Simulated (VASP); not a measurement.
Write the native input for VASP 6.6.1 that does the following.

```yaml
Task: single point
Functional: PBE
Potentials_or_basis: VASP PAW PBE potentials, release 64 (Nb_sv, H)
Cutoff: 520 eV
k_mesh: 6 × 6 × 6
Occupations: gaussian, width 0.1 eV
Spin: no spin polarisation
Dipole_correction: no
Further_INCAR_settings: ALGO = Fast; EDIFF = 1e-06; NBANDS = 14
```

The structure of NbH lies in POSCAR:

```
NbH
1.0
    0.0000000000      2.2799909903      2.2799909903
    2.2799909903      0.0000000000      2.2799909903
    2.2799909903      2.2799909903      0.0000000000
Nb H
1 1
Direct
    0.0000000000      0.0000000000      0.0000000000
    0.2500000000      0.2500000000      0.2500000000
```

One way to write it, as run:

INCAR

```
  PREC = Accurate
  ENCUT = 520
  EDIFF = 1E-6
  ISMEAR = 0
  SIGMA = 0.1
  LREAL = False
  LASPH = True
  NELM = 100
  ALGO = Fast
  ISIF = 2
  LWAVE = False
  LCHARG = False
  GGA = PE
  NBANDS = 14
```

KPOINTS

```
Automatic mesh
0
Gamma
  6 6 6
```

Potentials or basis: VASP PAW PBE potentials, release 64 (Nb_sv, H).

Command:

```bash
$ cat potpaw_PBE.64/Nb_sv/POTCAR potpaw_PBE.64/H/POTCAR > POTCAR
$ mpirun -np 1 vasp_std > vasp.out
```

Results of the run:

```
Pressure               : -11.7 GPa
Band gap on the k mesh : none (metal or under the smearing width)
```

Caveat: the k mesh is coarse (spacing up to 0.40 Å⁻¹), so the values aren't converged.

Wall time 7.2 s on 1 thread of Intel(R) Xeon(R) Platinum 8259CL CPU @ 2.50GHz (Skylake/Cascade Lake), on a shared host, peak memory 0.13 GiB.
